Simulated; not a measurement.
Space group Pm-3m (No. 221). a = 4.537 Å, b = 4.537 Å, c = 4.537 Å, α = 90.00°, β = 90.00°, γ = 90.00°
```csv
atom,site,symmetry,x,y,z
Sc,1a,m-3m,0.0000,0.0000,0.0000
In,3c,4/mm.m,0.0000,0.5000,0.5000
```

Equation of state of this ScIn₃ structure (not necessarily the ground state), with shape and atoms relaxed at each volume where symmetry leaves them free. It has no gap at any of these volumes. Computed with DFT PBE, scalar-relativistic, plane waves, PAW.

Settings: cutoff 420 eV, Γ-centred mesh 10×10×10 on the computed 4-atom cell, Gaussian smearing of 0.10 eV; no spin polarisation.

```csv
V (Å³/atom),E − E(largest V) (meV/atom),P (GPa)
20.548,41.02,9.76
21.249,5.17,6.69
21.949,-18.15,4.06
22.650,-30.84,1.85
23.351,-34.69,-0.01
24.051,-31.11,-1.58
24.752,-21.25,-2.90
25.686,0.00,-4.33
```

Q: Fit a third-order Birch–Murnaghan equation to E(V).

A: V0 = 23.34 Å³/atom, B0 = 57 GPa, B0' = 4.8.

Cost: 8 runs of about 1.9 core-minutes in all, on Arm Neoverse V1 (shared hosts).